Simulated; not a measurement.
HCl on several surfaces: where does it stick?

Plane-wave DFT, PBE+D3(BJ), scalar-relativistic PAW potentials, cutoff 420 eV, no spin-orbit coupling; no spin polarisation. One HCl on the relaxed slab of each surface, relaxed from 2 starts; the lowest end is kept. E_ads counts from the clean slab and the free molecule, negative is bound, no zero-point or thermal terms.

```csv
surface,area per molecule (Å²),slab thickness (Å)
"TiO₂ (P4_2/mnm)(110), top plane O",39,5.8
"Si₃N₄ (P6_3/m)(100), top plane Si closed with OH",44,5.4
"GaN (P6_3mc)(100), top plane GaN closed with H",33,6.5
"NbN (Fm-3m)(100), top plane NbN",38,4.4
"Ru (P6_3/mmc)(001), top plane Ru",25,6.4
```

Q: Order the surfaces by binding, and say what becomes of the molecule.

A:
| surface | E_ads (eV) | ends as | lowest atom over the slab (Å) |
| --- | --- | --- | --- |
| Ru (P6_3/mmc)(001), top plane Ru | -2.32 | Cl + H | 1.02 |
| NbN (Fm-3m)(100), top plane NbN | -2.10 | Cl + H | 1.03 |
| TiO₂ (P4_2/mnm)(110), top plane O | -0.99 | Cl + H | 0.58 |
| Si₃N₄ (P6_3/m)(100), top plane Si closed with OH | -0.57 | one piece | 0.08 |
| GaN (P6_3mc)(100), top plane GaN closed with H | -0.36 | one piece | 1.00 |

Q: What does that mean for selective growth or etching at 600 K?

A: Where it stays in one piece the residence time is τ = 10⁻¹³ s × exp(−E_ads/k_BT): Si₃N₄ (P6_3/m)(100), top plane Si closed with OH 10^-8 s, GaN (P6_3mc)(100), top plane GaN closed with H 10^-10 s. Where it came apart without a barrier in the relaxation, the energy is that of a reaction, and the way back is recombination. The spread of 1.96 eV between the strongest and the weakest surface is 38 k_BT, which favours Ru (P6_3/mmc)(001), top plane Ru. Selectivity in a process also hangs on barriers, coverage, defects and the groups that really cover the surface; few starts were tried, so lower ends can exist.

Slabs are thin, meshes coarse (errors of a tenth or two of an eV), and their faces ideal or simply closed, not reconstructed as in a reactor.

Cost: about 740 core-minutes for the runs cited, on Intel Xeon Platinum 8259CL (Skylake/Cascade Lake), Intel Xeon 6975P-C (Granite Rapids), Intel Xeon Processor @ 2.50GHz (Skylake/Cascade Lake) and other processors (shared hosts).